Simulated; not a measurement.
HfPd:

```xyz
2
Lattice="3.3056 0.0000 0.0000 0.0000 3.3056 0.0000 0.0000 0.0000 3.3056" Properties=species:S:1:pos:R:3 pbc="T T T"
Hf    0.0000    0.0000    0.0000
Pd    1.6528    1.6528    1.6528
```

The cell comes from a database or a generator and needn't be the stable form of this composition.

* Program: an electronic-structure code
* Task: relaxation of cell and atoms
* Functional: RPBE
* Potentials or basis: all-electron LAPW, scalar-relativistic
* Basis error allowed: 0.001 eV/atom
* k mesh: 8 × 8 × 8
* Occupations: fermi-dirac, width 0.05 eV
* Spin: no spin polarisation

At the start: volume 18.06 Å³/atom.

Question: Where does the relaxation end?

Answer: Over 5 steps the energy falls by 19.4 meV/atom and the volume is 18.93 Å³/atom (+4.8 %); space group Pm-3m (No. 221, to 0.05 Å).

The path:
```
step  energy change (eV)  largest force (eV/Å)  volume (Å³)
   1              0.0000                0.0000        36.12
   2             -0.0377                0.0000        38.17
   3             -0.0387                0.0000        37.89
   4             -0.0387                0.0000        37.86
   5             -0.0387                0.0000        37.86
```

Final structure:
```
CELL_PARAMETERS angstrom
3.35799 0.00000 0.00000
0.00000 3.35799 0.00000
0.00000 0.00000 3.35799
ATOMIC_POSITIONS crystal
Hf 0.00000 0.00000 0.00000
Pd 0.50000 0.50000 0.50000
```

Time and hardware: the RPBE cell relaxation behind this (2 atoms in its input) needed 58 s on one thread of Intel Xeon Platinum 8488C (Sapphire Rapids), with a peak memory of 0.39 GiB. Command: `dft run input.yaml --threads 1 --pin off --max-ram 3072MiB --backend cpu --events-out ev --progress --plain --runs-dir out`. The host was shared with other jobs. The program was a development build.
